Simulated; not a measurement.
**A point defect in ZnS**

Computed with an electronic-structure code, DFT PBE, scalar-relativistic, plane waves, PAW. Run with 420 eV cutoff, 2×2×2 k-mesh, Gaussian smearing of 0.01 eV, collinear spin in charge 0 alone.

Host crystal, relaxed:

```
Zn S
1.0
     0.00000    2.72115    2.72115
     2.72115    0.00000    2.72115
     2.72115    2.72115    0.00000
Zn S
1 1
Cartesian
  0.0000 0.0000 0.0000
  1.3606 1.3606 1.3606
```

Supercell of 32 atoms, rows in host cell vectors: 1 1 -3; 1 1 1; 1 -3 1. Atoms relax at the host's cell, keeping the symmetry that the supercell leaves at the site. The cell is small, so energies carry finite-size errors of tenths of an eV. The host's Kohn–Sham gap is 2.02 eV. Atoms are taken from and returned to the elements' standard states. Charged cells are corrected for image charges with the computed static dielectric tensor (mean 9.4) and aligned with the host's potential at far atoms (alignment terms reach 0.19 eV; the program doubts the alignment in some charges, where it is up to 0.19 eV). No band-filling term is added, and the Fermi level counts from the host's valence band top.

The defect is a foreign atom on a S site at (0.250, 0.250, 0.250) of the host cell.

```json
{"charge": "+1", "E_f at the valence band top (eV)": "2.24", "over the neutral state (eV)": "-0.07", "moment (μB)": "0.00", "largest move (Å)": "0.01", "atoms near the site": "4 Zn at 2.35 Å"}
{"charge": "0", "E_f at the valence band top (eV)": "2.31", "over the neutral state (eV)": "0.00", "moment (μB)": "0.25", "largest move (Å)": "0.04", "atoms near the site": "4 Zn at 2.32 Å"}
{"charge": "-1", "E_f at the valence band top (eV)": "2.83", "over the neutral state (eV)": "0.52", "moment (μB)": "0.00", "largest move (Å)": "0.07", "atoms near the site": "4 Zn at 2.28 Å"}
```

Among the charges computed the stable one is +1 at the valence band top, changing to 0 at 0.07 eV, changing to -1 at 0.52 eV. In charge +1, 0 the cell has partly filled bands: a level of the defect may be part filled, the carrier may sit in the host's bands, or levels may cross between the k points, so transitions that involve it are doubtful. Without the alignment that the program doubts, the level (+1/0) would lie at -0.12 eV, outside the gap, so these runs don't decide whether the defect changes charge there. Fractional moments come from partly filled bands of the small cell.

(1) Which element is it? Judge by the nearest distance in charge 0 and covalent radii.
A. Ca
B. P
C. Te
D. Nb
E. Cd

## Answers

(1) B. The nearest neighbour is Zn at 2.32 Å, and the summed covalent radii with Zn are 2.98 Å for Ca, 2.66 Å for Cd, 2.86 Å for Nb, 2.29 Å for P, 2.60 Å for Te, so P fits best. Bonds can miss such sums by a tenth of an ångström or more.

Timing: 7 of the runs behind this (inputs of 2 to 32 atoms) needed 5.6 to 79 s of wall time each (median 25 s), on 1 to 10 threads of various Arm Neoverse and Intel Xeon processors (where recorded). For example: PBE single point, 8.5 s on 4 threads; PBE relaxation (3 runs), 29 to 79 s each on 4 threads. Launch command of the longest: `dft run input.yaml --threads 4 --pin off --max-ram 10240MiB --backend cpu --events-out ev --progress --plain --runs-dir out`. Each time covers all that its run computed. Some machines were shared with other jobs. The program was a development build.
